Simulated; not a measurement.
**Mn3Si: the effect of functional**

The system is Mn3Si.

```
Mn Si
1.0
     0.00000    2.84180    2.84180
     2.84180    0.00000    2.84180
     2.84180    2.84180    0.00000
Mn Si
3 1
Direct
  0.75000 0.75000 0.75000
  0.25000 0.25000 0.25000
  0.50000 0.50000 0.50000
  0.00000 0.00000 0.00000
```

The cell isn't the ideal one: volume scaled by 0.98.

Alike in all runs:

```yaml
Program: an electronic-structure code
Task: single point
Potentials_or_basis: all-electron LAPW, scalar-relativistic
Cutoff: 287 eV (chosen from the basis error)
Basis_error_allowed: 0.002 eV/atom
k_mesh: 8 × 8 × 8
Occupations: fermi-dirac, width 0.05 eV
Spin: collinear spin, ferromagnetic start
Starting_moments: "[4.0, 4.0, 4.0, 0.0] μB"
```

| functional | pressure (GPa) | moment (μB) |
| --- | --- | --- |
| LDA | ? | ? |
| PBEsol | -12.5 | 1.02 |
| r2SCAN | -3.7 | 1.00 |

Q: What does the run with functional LDA give?

A: Pressure -20.4 GPa; moment 1.06 μB.

Caveats: the starting moments weren't kept.

Cost: 3 timed runs behind this (inputs of 4 atoms) needed 6 to 66 s of wall time each, on 4 threads of AMD EPYC 9R45 (Zen 5) or Intel Xeon Platinum 8488C (Sapphire Rapids). The hosts were shared with other jobs. The program was a development build.
